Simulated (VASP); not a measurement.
Write the native input for VASP 6.6.1 that does the following.

| Item | Value |
| --- | --- |
| Task | single point |
| Functional | PBE |
| Potentials or basis | VASP PAW PBE potentials, release 64 (Hf_pv, Ru_pv) |
| Cutoff | 520 eV |
| k mesh | 14 × 14 × 14 |
| Occupations | gaussian, width 0.1 eV |
| Spin | no spin polarisation |
| Dipole correction | no |
| Further INCAR settings | ALGO = Normal; EDIFF = 1e-06; NBANDS = 19 |

The structure of HfRu lies in POSCAR:

```
HfRu
1.0
    3.2481724442      0.0000000000      0.0000000000
    0.0000000000      3.2481724442      0.0000000000
    0.0000000000      0.0000000000      3.2481724442
Hf Ru
1 1
Direct
    0.0000000000      0.0000000000      0.0000000000
    0.5000000000      0.5000000000      0.5000000000
```

The input as run:

INCAR

```
SYSTEM = HfRu
PREC     = Accurate       ! precision mode
ENCUT    = 520            ! plane-wave cutoff, eV
EDIFF    = 1E-6           ! SCF threshold, eV
ISMEAR   = 0              ! smearing method
SIGMA    = 0.1            ! smearing width, eV
LREAL    = .False.        ! projectors in reciprocal space
LASPH    = .True.         ! aspherical terms in the spheres
NELM     = 100            ! most SCF steps
ALGO     = Normal         ! electronic algorithm
ISIF     = 2              ! what is computed and relaxed
LWAVE    = .False.        ! write WAVECAR
LCHARG   = .False.        ! write CHGCAR
GGA      = PE             ! functional
NBANDS   = 19             ! bands
```

KPOINTS

```
regular mesh
0
Gamma
  14 14 14
  0 0 0
```

Potentials or basis: VASP PAW PBE potentials, release 64 (Hf_pv, Ru_pv).

Launch:

```bash
$ cat potpaw_PBE.64/Hf_pv/POTCAR potpaw_PBE.64/Ru_pv/POTCAR > POTCAR
$ mpirun -np 1 vasp_std > vasp.out
```

It gave:

| Property | Result |
| --- | --- |
| Pressure | -1.1 GPa |
| Band gap on the k mesh | none (metal or under the smearing width) |

Wall time 17 s on 1 thread of Intel(R) Xeon(R) 6975P-C (Granite Rapids), with other jobs on the host, peak memory 0.2 GiB.
